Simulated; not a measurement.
The cell comes from COD entry 1523369, which wasn't checked; take it as a given geometry. The listed cell was then made from it by scaling, straining or moving an atom.

An input for ZrPt: DFT, PBE, all-electron LAPW, scalar-relativistic.

Command: `dft run input.yaml --threads 1 --pin off --max-ram 2048MiB --backend cpu --events-out ev --progress --plain --runs-dir out` The run took 42 s on 1 thread of Intel(R) Xeon(R) Platinum 8175M CPU @ 2.50GHz (Skylake/Cascade Lake), with other jobs on the host, peak memory 0.52 GiB.

```yaml
crystal:
  lattice:
    - [3.3319211686, 0.0, 0.0]
    - [0.0, 3.3319211686, 0.0]
    - [0.0, 0.0, 3.3319211686]
  atoms:
    - { symbol: Zr, position: [0.5, 0.5, 0.5] }
    - { symbol: Pt, position: [0.0, 0.0, 0.0] }
kpoints:
  mp_grid: { grid: [11, 11, 11] }
scf:
  occupations: { method: fermi_dirac, width: 0.08 }
hamiltonian:
  xc: pbe
  pseudopotentials: { kind: all_electron, lapw: { basis_error: 0.00025 } }
output:
  forces: true
  stress: true
  eigenvalues: true
```

Set-up and iterations as logged by the program (the results part is left out, to be predicted):

```
LAPW: plane waves up to 8.267 Å⁻¹, error target 2.5e-4 eV per atom; small_component_spin mean_spin; Zr in spheres of 1.389 Å, 30 of its electrons in bands, Dirac shells []; Pt in spheres of 1.497 Å, 42 of its electrons in bands, Dirac shells []
Engine: dft
Pseudopotentials: kind: all_electron
Pseudopotential: Zr, LAPW, valence charge 30, Koelling and Harmon's equation, gaussian nucleus
Pseudopotential: Pt, LAPW, valence charge 42, Koelling and Harmon's equation, gaussian nucleus
Functional definition: PBE
  parameter kappa = 0.804
  parameter beta = 0.06672455060314922
  exchange = pbe_x(kappa = kappa, mu = beta*pi^2/3)
  correlation = pbe_c(beta = beta)
Crystal: 2 atoms, lattice volume = 36.990 Å³
Basis set: ecut = 260.3723074719615 eV, 365 PW (Γ), exchange–correlation at level 2
Bands: 44, of which v1, the nominal top of the filled ones, is band 36 counted from 1 (35 counted from 0)
Symmetry: 48 space group operations
Space group: Pm-3m (ITA 221), of the structure as read, at distance tolerance 3.3e-5 Å
k-points: 56 of 1331
Non-local potential: Zr, projectors of the file, none
Non-local potential: Pt, projectors of the file, none
Initial density: superposition of atomic densities (chi_scale 0.1, normalization cell, long waves kept (reshape's long-wave potential 0.00 eV rms))
Initial wavefunctions: plane waves of lowest kinetic energy (no species holds an atomic orbital)
Functional: x = pbe(κ = 0.804, μ = 0.2195149727645171), c = pbe(β = 0.06672455060314922)
iter 1 solved again at ethr=5.12e-4 eV; its pass at ethr=1.00e-1 eV (dr2=3.69e-1 eV) is discarded
SCF iter   1: F=—  HF=-598887.068002 eV  |F-HF|=—  |Δ(HF+E_count)|=         —  Δρ=3.14e-2  dr2=3.69e-1  ethr=5.12e-4  ⟨swp⟩=2.8  Hψ=14964  notcnv=0
SCF iter   2: F=—  HF=-598887.185617 eV  |F-HF|=—  |Δ(HF+E_count)|=   1.18e-1  Δρ=4.29e-2  dr2=1.43e0  ethr=5.12e-4  ⟨swp⟩=2.3  Hψ=7654  notcnv=0
SCF iter   3: F=—  HF=-598886.342455 eV  |F-HF|=—  |Δ(HF+E_count)|=   8.43e-1  Δρ=1.64e-2  dr2=1.87e-1  ethr=5.12e-4  ⟨swp⟩=2.0  Hψ=7154  notcnv=0
iter 4 solved again at ethr=1.38e-5 eV; its pass at ethr=2.59e-4 eV (dr2=9.93e-3 eV) is discarded
SCF iter   4: F=—  HF=-598886.293343 eV  |F-HF|=—  |Δ(HF+E_count)|=         —  Δρ=4.36e-3  dr2=9.93e-3  ethr=1.38e-5  ⟨swp⟩=2.0  Hψ=11844  notcnv=0
the basis was enlarged: its passes take 782.8 KiB over the memory plan, 1 of 1 planned eigensolver slots
SCF iter   5: F=—  HF=-598886.294045 eV  |F-HF|=—  |Δ(HF+E_count)|=   7.03e-4  Δρ=3.31e-3  dr2=6.80e-3  ethr=1.38e-5  ⟨swp⟩=2.0  Hψ=7252  notcnv=0
SCF iter   6: F=—  HF=-598886.293061 eV  |F-HF|=—  |Δ(HF+E_count)|=   9.84e-4  Δρ=2.03e-3  dr2=3.55e-3  ethr=9.44e-6  ⟨swp⟩=2.0  Hψ=6878  notcnv=0
SCF iter   7: F=—  HF=-598886.292326 eV  |F-HF|=—  |Δ(HF+E_count)|=   7.36e-4  Δρ=9.95e-4  dr2=7.90e-4  ethr=4.93e-6  ⟨swp⟩=2.0  Hψ=7061  notcnv=0
SCF iter   8: F=—  HF=-598886.292106 eV  |F-HF|=—  |Δ(HF+E_count)|=   2.20e-4  Δρ=2.65e-4  dr2=3.15e-5  ethr=1.10e-6  ⟨swp⟩=2.0  Hψ=7274  notcnv=0
SCF iter   9: F=—  HF=-598886.292091 eV  |F-HF|=—  |Δ(HF+E_count)|=   1.53e-5  Δρ=8.75e-5  dr2=2.42e-6  ethr=4.37e-8  ⟨swp⟩=2.0  Hψ=7274  notcnv=0
SCF iter  10: F=—  HF=-598886.292091 eV  |F-HF|=—  |Δ(HF+E_count)|=   7.01e-7  Δρ=3.08e-5  dr2=6.56e-7  ethr=3.37e-9  ⟨swp⟩=2.0  Hψ=7274  notcnv=0
SCF iter  11: F=-598886.292091 eV  HF=-598886.292091 eV  |F-HF|=8.15e-10  |Δ(HF+E_count)|=   1.02e-7  Δρ=8.08e-6  dr2=2.47e-8  ethr=9.11e-10  ⟨swp⟩=2.0  Hψ=7274  notcnv=0
```

(1) What pressure will this run report?

## Answers

(1) 3.67 GPa (positive in compression).
